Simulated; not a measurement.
# Mn3GaC (Pm-3m)

All numbers below come from DFT PBE, scalar-relativistic, plane waves, PAW.

Cutoff 420 eV; k points 10×10×10 on the computed 5-atom cell (Γ-centred); Gaussian smearing, width 0.10 eV; collinear spin from starting moments 1.34 1.34 1.34 0 -0.12 μB.

The structure is relaxed at this level of theory with its symmetry kept. Whether it is the stable form of this composition wasn't checked.

```yaml
crystal:
  lattice:
    - [3.80604, 0.00000, 0.00000]
    - [0.00000, 3.80604, 0.00000]
    - [0.00000, 0.00000, 3.80604]
  atoms:
    - { symbol: Mn, position: [0.00000, 0.50000, 0.50000] }
    - { symbol: Mn, position: [0.50000, 0.00000, 0.50000] }
    - { symbol: Mn, position: [0.50000, 0.50000, 0.00000] }
    - { symbol: Ga, position: [0.00000, 0.00000, 0.00000] }
    - { symbol: C, position: [0.50000, 0.50000, 0.50000] }
```

* Space group: Pm-3m (No. 221)
* Volume per atom: 11.03 Å³
* Formation energy from the elements' standard states (uncorrected): -0.104 eV/atom
* Kohn–Sham band gap: none (metal)
* Density of states at the Fermi level: 3.27 states/eV per cell
* Löwdin character within 0.5 eV of the Fermi level: Mn 3d 93 %
* Total moment: 4.04 μB per cell
* Site moments (μB; atoms counted from 1 over the whole cell): Mn (atom 1) 1.22, Mn (atom 2) 1.22, Mn (atom 3) 1.22, Ga (atom 4) -0.08, C (atom 5) -0.11

Only this magnetic start was tried.

Run times: 12 of the runs behind this (inputs of 4 to 29 atoms) took 2.5 s to 2.3 min of wall time each (median 28 s), on 1 to 10 threads of Arm Neoverse V1 or Intel Xeon Platinum 8259CL (Skylake/Cascade Lake), where recorded. Some hosts were shared with other jobs. The program was a development build.
